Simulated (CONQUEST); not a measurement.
InTe:

```
CELL_PARAMETERS angstrom
4.35578 0.00000 0.00000
0.00000 4.35578 0.00000
0.00000 0.00000 6.16000
ATOMIC_POSITIONS crystal
Te 0.00000 0.00000 0.50000
Te 0.50000 0.50000 0.00000
In 0.00000 0.00000 0.00000
In 0.50000 0.50000 0.50000
```

* Program: CONQUEST 1.3
* Task: single point
* Functional: PBE
* Potentials or basis: PseudoDojo NC PBE, DZP, grid cutoff 120 Ha
* k mesh: 6 × 6 × 5
* Occupations: fermi-dirac, width 0.05 eV
* Spin: no spin polarisation

On this cell: pressure 3.4 GPa; largest force zero by symmetry; band gap on the k mesh none (metal or under the smearing width).

The same run follows on a disturbed copy (atoms moved at random, drawn with an rms of 0.05 Å):

```
Te In
1.0
     4.35578    0.00000    0.00000
     0.00000    4.35578    0.00000
     0.00000    0.00000    6.16000
Te In
2 2
Cartesian
  2.1633 2.1708 0.0247
  4.3412 4.3487 3.1047
  2.1742 2.2048 3.0437
  4.3521 0.0269 6.1237
```

Problem. What does the disturbed cell give?

Solution. The energy (extrapolated to zero smearing) moves by +2.5 meV/atom; pressure 3.4 GPa; largest force 0.149 eV/Å; band gap on the k mesh none (metal or under the smearing width).

Forces in eV/Å, atoms in the order of the input:
```
Te   0.020  0.070 -0.122
Te   0.020  0.070 -0.122
In  -0.023 -0.074  0.128
In  -0.023 -0.074  0.128
```

The forces don't sum to zero, so they hold noise of the program's grid.

Caveats: the box holds several primitive cells, so bands are folded and the points are those of the box's own zone; the basis of atomic orbitals isn't converged, which shifts pressures, moduli and gaps; the run breaks the cell's symmetry a little (some runs).

Run times: two timed runs behind this (PBE single point) took 97 s of wall time each, on one thread of Intel Xeon Platinum 8259CL (Skylake/Cascade Lake). Launch command: `Conquest`. The hosts were shared, so the times are rough.
